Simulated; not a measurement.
## Band table of BaSi$_{2}$

```
Ba Si
1.0
     4.12794    0.00000    0.00000
    -2.06397    3.57490    0.00000
     0.00000    0.00000    5.33000
Ba Si
1 2
Direct
  0.00000 0.00000 0.00000
  0.33333 0.66667 0.43200
  0.66667 0.33333 0.56800
```

Atoms are numbered in the order listed.

The geometry is COD entry 1527353, unchecked; take it as a test cell. The listed cell was then made from it by scaling, straining or moving an atom.

Spin–orbit coupling is left out, though it moves levels of the heavy atoms by tenths of an eV or more.

Method: DFT, LDA, all-electron LAPW, scalar-relativistic.

Numerical set-up: a Γ-centred 12×12×8 k mesh, Fermi–Dirac smearing of 0.08 eV, basis error target 1 meV/atom, no spin polarisation.

Path points, in fractions of the reciprocal vectors: Γ (0.000, 0.000, 0.000), M (0.500, 0.000, 0.000), K (0.333, 0.333, 0.000), A (0.000, 0.000, 0.500), L (0.500, 0.000, 0.500), H (0.333, 0.333, 0.500). Levels in eV from the Fermi level; bands 19 to 30, counted from the lowest band of the run. The gap is zero.

```
# k(1/Å) point b19 b20 b21 b22 b23 b24 b25 b26 b27 b28 b29 b30
0.000 Γ -13.25 -12.67 -12.67 -10.63 -2.97 -1.70 -1.70 -1.15 0.06 1.97 1.97 3.36
0.176 - -13.23 -12.78 -12.69 -10.49 -3.37 -2.12 -1.82 -0.96 0.69 1.69 2.10 3.11
0.352 - -13.18 -13.03 -12.74 -10.12 -4.41 -2.49 -2.08 -0.56 0.61 2.09 2.34 2.53
0.527 - -13.31 -13.11 -12.79 -9.57 -5.59 -2.76 -2.35 -0.51 0.45 1.48 2.29 2.57
0.703 - -13.51 -13.06 -12.84 -8.90 -6.68 -2.95 -2.54 -0.65 0.11 1.28 2.12 3.23
0.879 M -13.58 -13.04 -12.86 -8.40 -7.32 -3.02 -2.61 -0.68 -0.10 1.22 2.05 3.79
0.980 - -13.57 -13.03 -12.89 -8.37 -7.31 -3.13 -2.74 -0.39 -0.30 1.38 2.29 3.64
1.082 - -13.53 -13.03 -12.97 -8.27 -7.28 -3.59 -2.71 -0.74 0.20 1.86 2.77 3.33
1.183 - -13.47 -13.08 -13.02 -8.12 -7.29 -4.10 -2.55 -1.21 0.86 2.55 2.73 3.59
1.285 - -13.39 -13.20 -13.01 -7.90 -7.38 -4.45 -2.32 -1.65 1.50 2.35 3.20 4.13
1.386 K -13.30 -13.30 -13.01 -7.62 -7.62 -4.56 -2.02 -2.02 2.00 2.00 3.36 4.39
1.589 - -13.42 -13.11 -13.03 -8.41 -6.88 -4.20 -2.50 -1.27 1.54 1.79 3.17 3.71
1.792 - -13.34 -13.08 -12.92 -9.26 -5.90 -3.40 -2.64 -0.50 1.30 1.41 2.30 3.01
1.995 - -13.16 -13.10 -12.78 -9.97 -4.71 -2.51 -2.51 -0.42 1.41 1.51 1.81 2.55
2.198 - -13.22 -12.81 -12.69 -10.45 -3.50 -2.18 -1.88 -0.90 0.87 1.56 2.16 2.94
2.401 Γ -13.25 -12.67 -12.67 -10.63 -2.97 -1.70 -1.70 -1.15 0.06 1.97 1.97 3.36
2.519 - -13.29 -12.67 -12.67 -10.54 -3.19 -1.68 -1.68 -0.95 0.10 1.79 1.79 3.23
2.637 - -13.40 -12.67 -12.67 -10.32 -3.67 -1.63 -1.63 -0.55 0.22 1.44 1.44 2.90
2.755 - -13.52 -12.66 -12.66 -10.04 -4.15 -1.56 -1.56 -0.22 0.52 1.12 1.12 2.57
2.872 - -13.61 -12.66 -12.66 -9.80 -4.50 -1.50 -1.50 -0.06 0.91 0.91 1.00 2.24
2.990 A -13.64 -12.66 -12.66 -9.71 -4.64 -1.48 -1.48 -0.01 0.83 0.83 1.40 1.83
3.166 - -13.60 -12.75 -12.68 -9.67 -4.52 -2.44 -1.74 0.28 0.94 1.22 1.53 1.85
3.342 - -13.48 -12.98 -12.73 -9.54 -4.56 -3.35 -2.22 -0.33 0.90 1.94 2.05 2.96
3.518 - -13.34 -13.23 -12.78 -9.32 -5.50 -3.05 -2.64 -0.91 0.67 2.42 2.97 3.19
3.693 - -13.43 -13.21 -12.83 -9.03 -6.41 -2.91 -2.46 -1.39 0.58 2.46 2.71 3.83
3.869 L -13.50 -13.16 -12.85 -8.86 -6.80 -3.00 -2.05 -1.71 0.57 2.31 2.52 4.30
3.971 - -13.49 -13.16 -12.87 -8.82 -6.86 -3.12 -1.99 -1.65 0.77 2.32 2.56 4.12
4.072 - -13.46 -13.15 -12.94 -8.71 -7.01 -3.38 -1.82 -1.57 1.33 2.29 2.68 3.78
4.174 - -13.40 -13.13 -13.04 -8.53 -7.27 -3.60 -1.60 -1.49 2.08 2.14 2.85 3.61
4.275 - -13.33 -13.15 -13.12 -8.27 -7.59 -3.74 -1.43 -1.41 1.93 2.77 2.99 3.74
4.376 H -13.25 -13.25 -13.11 -7.95 -7.95 -3.79 -1.38 -1.38 1.83 3.01 3.01 3.95
4.579 - -13.35 -13.15 -13.07 -8.63 -7.09 -3.64 -1.87 -1.19 2.19 2.54 3.00 3.49
4.782 - -13.27 -13.27 -12.90 -9.15 -5.98 -3.22 -2.69 -0.84 1.71 2.53 2.65 3.12
4.985 - -13.44 -13.04 -12.77 -9.48 -4.78 -3.32 -2.57 -0.26 1.08 1.96 2.08 2.88
5.188 - -13.58 -12.78 -12.69 -9.66 -4.49 -2.62 -1.85 0.44 0.63 1.57 1.69 1.72
5.391 A -13.64 -12.66 -12.66 -9.71 -4.64 -1.48 -1.48 -0.01 0.83 0.83 1.40 1.83
```

Run time: the run behind this (3 atoms in its input) took 39 s of wall time on one thread of Arm Neoverse V2, with a peak memory of 0.54 GiB. Command: `dft run input.yaml --threads 1 --pin off --max-ram 4096MiB --backend cpu --events-out ev --progress --plain --runs-dir out`. The host was shared, and the program was a development build.
